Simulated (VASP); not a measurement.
# CsI (Fm-3m) in VASP: notebook

Runs on CsI. Level: PBEsol. Tasks: single point.

Everything below comes from runs of VASP 6.6.1. Logs are shortened: lines on timing, memory, paths and dates and some standing lists are left out, and cuts for length are marked.

### 1 Starting point

It takes space group Fm-3m (No. 225, cubic). Conventional cell: a = 7.810 Å, b = 7.810 Å, c = 7.810 Å, α = 90.00°, β = 90.00°, γ = 90.00°. Cs (site symmetry m-3m) has 6 I at 3.91 Å as nearest neighbours. I (site symmetry m-3m) is surrounded by 6 Cs at 3.91 Å.

The cell comes from a database or a generator and needn't be the stable form of this composition.

### 2 Single point, PBEsol

INCAR

```
PREC     = Accurate       # precision mode
ENCUT    = 520            # plane-wave cutoff, eV
EDIFF    = 1E-6           # SCF threshold, eV
ISMEAR   = 0              # smearing method
SIGMA    = 0.05           # smearing width, eV
LREAL    = F              # projectors in reciprocal space
LASPH    = T              # aspherical terms in the spheres
NELM     = 100            # most SCF steps
ALGO     = Normal         # electronic algorithm
ISIF     = 2              # what is computed and relaxed
LWAVE    = F              # write WAVECAR
LCHARG   = F              # write CHGCAR
GGA      = PS             # functional
ADDGRID  = F
```

KPOINTS

```
regular mesh
0
Gamma
  3 3 3
```

POSCAR

```
CsI
1.0
    0.0000000000      3.9050812520      3.9050812520
    3.9050812520      0.0000000000      3.9050812520
    3.9050812520      3.9050812520      0.0000000000
Cs I
1 1
Direct
    0.0068730000      0.0052240000      0.0037130000
    0.4739350000      0.5114000000      0.5078310000
```

Potentials or basis: VASP PAW PBE potentials, release 64 (Cs_sv, I).

On the command line:

```bash
> cat potpaw_PBE.64/Cs_sv/POTCAR potpaw_PBE.64/I/POTCAR > POTCAR
> mpirun -np 1 vasp_std > vasp.out
```

OUTCAR:

```text
PREC = Accurate
   ENCUT = 520
   EDIFF = 1E-6
   ISMEAR = 0
   LREAL = F
   LASPH = T
   NELM = 100
   ISIF = 2
   GGA = PS

 Found     14 irreducible k-points:

 Following reciprocal coordinates:
            Coordinates               Weight
  0.000000  0.000000  0.000000      1.000000
  0.333333  0.000000  0.000000      2.000000
  0.000000  0.333333  0.000000      2.000000
  0.000000  0.000000  0.333333      2.000000
  0.333333  0.333333  0.333333      2.000000
  0.333333  0.333333  0.000000      2.000000
   k-points           NKPTS =     14   k-points in BZ     NKDIM =     14   number of bands    NBANDS=     12
   number of dos      NEDOS =    301   number of ions     NIONS =      2
   total plane-waves  NPLWV =  74088
   dimension x,y,z NGX =    42 NGY =   42 NGZ =   42
   dimension x,y,z NGXF=    84 NGYF=   84 NGZF=   84
   ions per type =               1   1
   NGX,Y,Z   is equivalent  to a cutoff of  12.64, 12.64, 12.64 a.u.
   NGXF,Y,Z  is equivalent  to a cutoff of  25.29, 25.29, 25.29 a.u.
 SYSTEM =  unknown system
   PREC   = accura    normal or accurate (medium, high low for compatibility)
   ISTART =      0    job   : 0-new  1-cont  2-samecut
   ICHARG =      2    charge: 1-file 2-atom 10-const
   ISPIN  =      1    spin polarized calculation?
   LNONCOLLINEAR =      F non collinear calculations
   LSORBIT =      F    spin-orbit coupling
   LASPH  =      T    aspherical Exc in radial PAW
   ENCUT  =  520.0 eV  38.22 Ry    6.18 a.u.  10.27 10.27 10.27*2*pi/ulx,y,z
   NELM   =    100;   NELMIN=  2; NELMDL= -5     # of ELM steps
   EDIFF  = 0.1E-05   stopping-criterion for ELM
   LREAL  =      F    real-space projection
   EDIFFG = 0.1E-04   stopping-criterion for IOM
   NSW    =      0    number of steps for IOM
   IBRION =     -1    ionic relax: 0-MD 1-quasi-New 2-CG
   NFREE  =      0    steps in history (QN), initial steepest desc. (CG)
   ISIF   =      2    stress and relaxation
   ISYM   =      2    0-nonsym 1-usesym 2-fastsym
   POTIM  = 0.5000    time-step for ionic-motion
   TEBEG  =    0.0;   TEEND  =   0.0 temperature during run
   PSTRESS=    0.0 pullay stress
   NELECT =      16.0000    total number of electrons
   NUPDOWN=      -1.0000    fix difference up-down
   EMIN   =  10.00;   EMAX   =-10.00  energy-range for DOS
   EFERMI =   0.00;   METHOD = LEGACY
   ISMEAR =     0;   SIGMA  =   0.05  broadening in eV -4-tet -1-fermi 0-gaus
   EFERMI_NEDOS =   21; number of points for ismear=-14 and -15
   IALGO  =     38    algorithm
   IMIX   =      4    mixing-type and parameters
     AMIX     =   0.40;   BMIX     =  1.00
     AMIX_MAG =   1.60;   BMIX_MAG =  1.00
  volume/ion in A,a.u.               =      59.55       401.87
  Fermi-wavevector in a.u.,A,eV,Ry     =   0.838445  1.584432  9.564767  0.702991
  Thomas-Fermi vector in A             =   1.952501
   LORBIT       =      0    0 simple, 1 ext, 2 COOP (PROOUT), +10 PAW based schemes
   GGA     = PS    functional components
   LHFCALC =     F    Hartree Fock is set to
   AEXX    =    0.0000 exact exchange contribution
   IVDW    =     0    specifies the selected vdW correction
   LEPSILON=     F    determine dielectric tensor
   LRPA    =     F    only Hartree local field effects (RPA)
 non-spin polarized calculation
 Gauss-broadening in eV      SIGMA  =   0.05
  energy-cutoff  :      520.00
  volume of cell :      119.10
 maximum number of plane-waves:      3210
 NGX is ok and might be reduce to    42
   NGX = 21   NGY = 21   NGZ = 21

 number of electron      16.0000000 magnetization

 Free energy of the ion-electron system (eV)
  ---------------------------------------------------
  ext. energy  EPLUGINS =         0.00000000
  ---------------------------------------------------
  free energy    TOTEN  =        -5.74429367 eV

  energy without entropy =       -5.74429367  energy(sigma->0) =       -5.74429367

 E-fermi :  -0.5913     XC(G=0):  -6.8700

 val. band max:       -0.8546235249   @ k =   0.0000   0.0000   0.0000
 cond. band min:       2.9283527608   @ k =   0.0000   0.0000   0.0000
 fundamental gap:      3.7829762857
 Fermi energy:        -0.5912593204

 k-point     1 :       0.0000    0.0000    0.0000
  band No.  band energies     occupation
      1     -20.7932      2.00000
      2     -11.0688      2.00000
      3      -7.5752      2.00000
      4      -7.5730      2.00000
      5      -7.5714      2.00000
      6      -0.8558      2.00000
      7      -0.8548      2.00000
      8      -0.8546      2.00000
      9       2.9284      0.00000
     10       4.7631      0.00000
     11       4.7763      0.00000
     12       4.7943      0.00000

 k-point     2 :       0.3333    0.0000    0.0000
  band No.  band energies     occupation
      1     -20.7876      2.00000
      2     -11.0967      2.00000
      3      -7.5780      2.00000
      4      -7.5763      2.00000
      5      -7.5431      2.00000
      6      -1.4764      2.00000
      7      -1.1096      2.00000
      8      -1.1091      2.00000
      9       4.4573      0.00000
     10       5.0423      0.00000
     11       5.7340      0.00000
     12       5.7389      0.00000

 k-point     3 :       0.0000    0.3333    0.0000
  band No.  band energies     occupation
      1     -20.7875      2.00000
      2     -11.0985      2.00000
      3      -7.5796      2.00000
      4      -7.5767      2.00000
      5      -7.5397      2.00000
      6      -1.4764      2.00000
      7      -1.1056      2.00000
      8      -1.0997      2.00000
      9       4.4605      0.00000
     10       4.9959      0.00000
     11       5.7111      0.00000
     12       5.7213      0.00000

 k-point     4 :       0.0000    0.0000    0.3333
  band No.  band energies     occupation
      1     -20.7875      2.00000
      2     -11.0985      2.00000
      3      -7.5796      2.00000
      4      -7.5767      2.00000
      5      -7.5396      2.00000
      6      -1.4764      2.00000
      7      -1.1055      2.00000
      8      -1.0995      2.00000
      9       4.4606      0.00000
     10       4.9950      0.00000
     11       5.7106      0.00000
     12       5.7210      0.00000

 k-point     5 :       0.3333    0.3333    0.3333
  band No.  band energies     occupation
      1     -20.7876      2.00000
      2     -11.0977      2.00000
      3      -7.5783      2.00000
      4      -7.5772      2.00000
      5      -7.5412      2.00000
      6      -1.4764      2.00000
      7      -1.1073      2.00000
      8      -1.1041      2.00000
      9       4.4588      0.00000
     10       5.0171      0.00000
     11       5.7193      0.00000
     12       5.7310      0.00000

 k-point     6 :       0.3333    0.3333    0.0000
  band No.  band energies     occupation
      1     -20.7859      2.00000
      2     -11.0633      2.00000
      3      -7.6400      2.00000
      4      -7.6219      2.00000
      5      -7.6143      2.00000
      6      -1.3239      2.00000
      7      -0.9421      2.00000
      8      -0.9364      2.00000
      9       3.7882      0.00000
     10       4.3820      0.00000
     11       5.8537      0.00000
     12       6.6878      0.00000

 [... further k-points ...]
[... 5 lines left out ...]
  --------------------------------------------------------------------------------------
  -------------------------------------------------------------------------------------
  Total       -0.3863912     -0.3191445     -0.3298903      0.0047919     -0.0127039      0.0044069
  in kB       -5.1977761     -4.2931666     -4.4377199      0.0644616     -0.1708939      0.0592823
  external PRESSURE =      -4.6428876 kB  Pullay stress =       0.0000000 kB

 VOLUME and BASIS-vectors are now :
 -----------------------------------------------------------------------------
  energy-cutoff  :      520.00
  volume of cell :      119.10
      direct lattice vectors                 reciprocal lattice vectors
     0.000000000  3.905081252  3.905081252    -0.128038309  0.128038309  0.128038309
     3.905081252  0.000000000  3.905081252     0.128038309 -0.128038309  0.128038309
     3.905081252  3.905081252  0.000000000     0.128038309  0.128038309 -0.128038309

 POSITION                                       TOTAL-FORCE (eV/Angst)
 -----------------------------------------------------------------------------------
      0.03490      0.04134      0.04724         0.024753     -0.072754     -0.067054
      3.98018      3.83388      3.84781        -0.024753      0.072754      0.067054
 -----------------------------------------------------------------------------------
    total drift:                                0.000004      0.000026      0.000047

  FREE ENERGIE OF THE ION-ELECTRON SYSTEM (eV)
  ---------------------------------------------------
  free  energy   TOTEN  =        -5.7442936727 eV

  energy  without entropy=       -5.7442936727  energy(sigma->0) =       -5.74429367
```

It took 12 s on 1 thread of Intel Xeon 6975P-C (Granite Rapids), shared host; peak memory 0.25 GiB.

These settings aren't checked as converged: the numbers below hold their error.

Results:

- Free energy: -5.7443 eV
- Pressure: -0.5 GPa
- Largest force: 0.102 eV/Å
- Band gap on the k mesh: 3.78 eV, direct

Caveat: the k mesh is coarse (spacing up to 0.46 Å⁻¹), so the values aren't converged; the PAW data sets were made with another functional, which shifts forces and pressure a little; spin-orbit coupling is left out, which moves the levels of the heavy elements.

### 3 Single point, PBEsol

INCAR: that of step 2 with these lines changed.

```diff
@@ -1,3 +1,3 @@
 PREC     = Accurate       # precision mode
-ENCUT    = 520            # plane-wave cutoff, eV
+ENCUT    = 340            # plane-wave cutoff, eV
 EDIFF    = 1E-6           # SCF threshold, eV
```

KPOINTS

```
regular mesh
0
Gamma
  4 4 4
```

POSCAR

```
CsI
1.0
    0.0000000000      3.9050812520      3.9050812520
    3.9050812520      0.0000000000      3.9050812520
    3.9050812520      3.9050812520      0.0000000000
Cs I
1 1
Direct
    0.0000000000      0.0000000000      0.0000000000
    0.5000000000      0.5000000000      0.5000000000
```

Potentials or basis: VASP PAW PBE potentials, release 64 (Cs_sv, I).

On the command line:

```bash
> cat potpaw_PBE.64/Cs_sv/POTCAR potpaw_PBE.64/I/POTCAR > POTCAR
> mpirun -np 1 vasp_std > vasp.out
```

It took 4.6 s on 1 thread of Intel Xeon 6975P-C (Granite Rapids), shared host; peak memory 0.19 GiB.

These settings aren't checked as converged: the numbers below hold their error.

What came out:

| Item | Value |
| --- | --- |
| Free energy | -5.7547 eV |
| Pressure | -0.6 GPa |
| Band gap on the k mesh | 3.78 eV, direct |

Caveat: the PAW data sets were made with another functional, which shifts forces and pressure a little; spin-orbit coupling is left out, which moves the levels of the heavy elements.

### 4 Single point, PBEsol

INCAR is that of step 3.

KPOINTS is that of step 3.

POSCAR

```
CsI
1.0
    0.0000000000      3.9050812520      3.9050812520
    3.9050812520      0.0000000000      3.9050812520
    3.9050812520      3.9050812520      0.0000000000
Cs I
1 1
Direct
    0.0068730000      0.0052240000      0.0037130000
    0.4739350000      0.5114000000      0.5078310000
```

Potentials or basis: VASP PAW PBE potentials, release 64 (Cs_sv, I).

On the command line:

```bash
> cat potpaw_PBE.64/Cs_sv/POTCAR potpaw_PBE.64/I/POTCAR > POTCAR
> mpirun -np 1 vasp_std > vasp.out
```

OUTCAR:

```text
PREC = Accurate
   ENCUT = 340
   EDIFF = 1E-6
   ISMEAR = 0
   LREAL = F
   LASPH = T
   NELM = 100
   ISIF = 2
   GGA = PS

 Found     36 irreducible k-points:

 Following reciprocal coordinates:
            Coordinates               Weight
  0.000000  0.000000  0.000000      1.000000
  0.250000  0.000000  0.000000      2.000000
  0.000000  0.250000  0.000000      2.000000
  0.000000  0.000000  0.250000      2.000000
  0.250000  0.250000  0.250000      2.000000
  0.500000  0.000000  0.000000      1.000000
   k-points           NKPTS =     36   k-points in BZ     NKDIM =     36   number of bands    NBANDS=     12
   number of dos      NEDOS =    301   number of ions     NIONS =      2
   total plane-waves  NPLWV =  46656
   dimension x,y,z NGX =    36 NGY =   36 NGZ =   36
   dimension x,y,z NGXF=    72 NGYF=   72 NGZF=   72
   ions per type =               1   1
   NGX,Y,Z   is equivalent  to a cutoff of  10.84, 10.84, 10.84 a.u.
   NGXF,Y,Z  is equivalent  to a cutoff of  21.67, 21.67, 21.67 a.u.
 SYSTEM =  unknown system
   PREC   = accura    normal or accurate (medium, high low for compatibility)
   ISTART =      0    job   : 0-new  1-cont  2-samecut
   ICHARG =      2    charge: 1-file 2-atom 10-const
   ISPIN  =      1    spin polarized calculation?
   LNONCOLLINEAR =      F non collinear calculations
   LSORBIT =      F    spin-orbit coupling
   LASPH  =      T    aspherical Exc in radial PAW
   ENCUT  =  340.0 eV  24.99 Ry    5.00 a.u.   8.30  8.30  8.30*2*pi/ulx,y,z
   NELM   =    100;   NELMIN=  2; NELMDL= -5     # of ELM steps
   EDIFF  = 0.1E-05   stopping-criterion for ELM
   LREAL  =      F    real-space projection
   EDIFFG = 0.1E-04   stopping-criterion for IOM
   NSW    =      0    number of steps for IOM
   IBRION =     -1    ionic relax: 0-MD 1-quasi-New 2-CG
   NFREE  =      0    steps in history (QN), initial steepest desc. (CG)
   ISIF   =      2    stress and relaxation
   ISYM   =      2    0-nonsym 1-usesym 2-fastsym
   POTIM  = 0.5000    time-step for ionic-motion
   TEBEG  =    0.0;   TEEND  =   0.0 temperature during run
   PSTRESS=    0.0 pullay stress
   NELECT =      16.0000    total number of electrons
   NUPDOWN=      -1.0000    fix difference up-down
   EMIN   =  10.00;   EMAX   =-10.00  energy-range for DOS
   EFERMI =   0.00;   METHOD = LEGACY
   ISMEAR =     0;   SIGMA  =   0.05  broadening in eV -4-tet -1-fermi 0-gaus
   EFERMI_NEDOS =   21; number of points for ismear=-14 and -15
   IALGO  =     38    algorithm
   IMIX   =      4    mixing-type and parameters
     AMIX     =   0.40;   BMIX     =  1.00
     AMIX_MAG =   1.60;   BMIX_MAG =  1.00
  volume/ion in A,a.u.               =      59.55       401.87
  Fermi-wavevector in a.u.,A,eV,Ry     =   0.838445  1.584432  9.564767  0.702991
  Thomas-Fermi vector in A             =   1.952501
   LORBIT       =      0    0 simple, 1 ext, 2 COOP (PROOUT), +10 PAW based schemes
   GGA     = PS    functional components
   LHFCALC =     F    Hartree Fock is set to
   AEXX    =    0.0000 exact exchange contribution
   IVDW    =     0    specifies the selected vdW correction
   LEPSILON=     F    determine dielectric tensor
   LRPA    =     F    only Hartree local field effects (RPA)
 non-spin polarized calculation
 Gauss-broadening in eV      SIGMA  =   0.05
  energy-cutoff  :      340.00
  volume of cell :      119.10
 maximum number of plane-waves:      1708
 NGX is ok and might be reduce to    36
   NGX = 17   NGY = 17   NGZ = 17

 number of electron      16.0000000 magnetization

 Free energy of the ion-electron system (eV)
  ---------------------------------------------------
  ext. energy  EPLUGINS =         0.00000000
  ---------------------------------------------------
  free energy    TOTEN  =        -5.74661052 eV

  energy without entropy =       -5.74661052  energy(sigma->0) =       -5.74661052

 E-fermi :  -0.5774     XC(G=0):  -6.8714

 val. band max:       -0.8571663783   @ k =   0.0000   0.0000   0.0000
 cond. band min:       2.9266817969   @ k =   0.0000   0.0000   0.0000
 fundamental gap:      3.7838481752
 Fermi energy:        -0.5774314231

 k-point     1 :       0.0000    0.0000    0.0000
  band No.  band energies     occupation
      1     -20.7910      2.00000
      2     -11.0721      2.00000
      3      -7.5745      2.00000
      4      -7.5723      2.00000
      5      -7.5708      2.00000
      6      -0.8583      2.00000
      7      -0.8574      2.00000
      8      -0.8572      2.00000
      9       2.9267      0.00000
     10       4.7622      0.00000
     11       4.7754      0.00000
     12       4.7934      0.00000
[... 61 lines left out ...]
 k-point     6 :       0.5000    0.0000    0.0000
  band No.  band energies     occupation
      1     -20.7835      2.00000
      2     -11.1090      2.00000
      3      -7.5782      2.00000
      4      -7.5764      2.00000
      5      -7.5336      2.00000
      6      -1.6401      2.00000
      7      -1.1888      2.00000
      8      -1.1882      2.00000
      9       4.8967      0.00000
     10       5.4475      0.00000
     11       6.4457      0.00000
     12       6.4665      0.00000

 [... further k-points ...]
[... 5 lines left out ...]
  --------------------------------------------------------------------------------------
  -------------------------------------------------------------------------------------
  Total       -0.4106784     -0.3434943     -0.3540832      0.0049327     -0.0128245      0.0045599
  in kB       -5.5244903     -4.6207223     -4.7631654      0.0663545     -0.1725161      0.0613396
  external PRESSURE =      -4.9694593 kB  Pullay stress =       0.0000000 kB

 VOLUME and BASIS-vectors are now :
 -----------------------------------------------------------------------------
  energy-cutoff  :      340.00
  volume of cell :      119.10
      direct lattice vectors                 reciprocal lattice vectors
     0.000000000  3.905081252  3.905081252    -0.128038309  0.128038309  0.128038309
     3.905081252  0.000000000  3.905081252     0.128038309 -0.128038309  0.128038309
     3.905081252  3.905081252  0.000000000     0.128038309  0.128038309 -0.128038309

 POSITION                                       TOTAL-FORCE (eV/Angst)
 -----------------------------------------------------------------------------------
      0.03490      0.04134      0.04724         0.025053     -0.073384     -0.067645
      3.98018      3.83388      3.84781        -0.025053      0.073384      0.067645
 -----------------------------------------------------------------------------------
    total drift:                                0.000131      0.000143      0.000114

  FREE ENERGIE OF THE ION-ELECTRON SYSTEM (eV)
  ---------------------------------------------------
  free  energy   TOTEN  =        -5.7466105160 eV

  energy  without entropy=       -5.7466105160  energy(sigma->0) =       -5.74661052
```

It took 11 s on 1 thread of Intel Xeon 6975P-C (Granite Rapids), shared host; peak memory 0.2 GiB.

These settings aren't checked as converged: the numbers below hold their error.

What came out:

| Quantity | Value |
| --- | --- |
| Free energy | -5.7466 eV |
| Pressure | -0.5 GPa |
| Largest force | 0.103 eV/Å |
| Band gap on the k mesh | 3.78 eV, direct |

Caveat: the PAW data sets were made with another functional, which shifts forces and pressure a little; spin-orbit coupling is left out, which moves the levels of the heavy elements.
